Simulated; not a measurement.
SiO2 (P3_121) from a database structure, relaxed with r2SCAN in a plane-wave code: it is trigonal, P3_121 (No. 152); conventional cell a = 4.920 Å, c = 5.415 Å, 12.61 Å³ an atom. Si is surrounded by 4 O at 1.61–1.62 Å; O is surrounded by 2 Si at 1.61–1.62 Å. It was then strained (uniaxial along z, other directions held), atoms relaxed again within the symmetry left. Unstrained, HSE06 gives 7.785 eV (K → Γ, 6×6×4 mesh), and the band edges keep their places in every row. Stress is positive in compression. Spin-unpolarised throughout; all numbers are computed.

Axes as in this cell:
```
CELL_PARAMETERS angstrom
4.91955 0.00000 0.00000
-2.45977 4.26045 0.00000
0.00000 0.00000 5.41495
ATOMIC_POSITIONS crystal
Si 0.53111 0.53111 0.00000
Si 0.00000 0.46889 0.66667
Si 0.46889 0.00000 0.33333
O 0.26918 0.41312 0.78442
O 0.58688 0.85607 0.11775
O 0.14393 0.73082 0.45109
O 0.41312 0.26918 0.21558
O 0.73082 0.14393 0.54891
O 0.85607 0.58688 0.88225
```

```tsv
strain (%)	ε	ΔE_g, HSE06 (eV)	Δσ_zz, r2SCAN (GPa)
-3.0	-0.0300	+0.077	+3.49
-1.0	-0.0100	+0.029	+1.12
+1.0	+0.0100	-0.032	-1.05
+2.0	+0.0200	-0.066	-2.05
+3.0	+0.0300	-0.102	-3.02
```

Fit ΔE_g = a x + b x² to these rows by least squares, with x = ε.
The normal equations take Σx² = 2.400e-03, Σx³ = 8.000e-06, Σx⁴ = 1.800e-06, ΣxΔE = -7.300e-03 and Σx²ΔE = -4.920e-05, and give a = -2.99 eV, b = -14.0 eV; the largest residual is 0.001 eV.

Fit the change of σ_zz in the same way.
Δσ_zz = -108.4 x + (265) x² GPa. The slope, 108 GPa, is C₃₃ in these axes.

Predict the withheld row at -2.0 % (x = -0.0200).
ΔE_g ≈ -2.99 × (-0.0200) + (-14.0) × (-0.0200)² = +0.054 eV, and Δσ_zz ≈ +2.27 GPa. The runs give +0.054 eV and +2.23 GPa, off by 0.000 eV and -0.04 GPa.

Wall-clock times with 9 atoms in the input: r2SCAN single point (7 runs), 11 to 12 s each on 2 threads; HSE06 single point (7 runs), 51 to 65 s each on one NVIDIA H100 GPU, with 2 threads. They ran on 2 threads of AMD EPYC 7R13 (Zen 3), plus one NVIDIA H100 GPU for 7 of the runs. Each time covers all that its run computed. The hosts were shared, and the program was a development build.
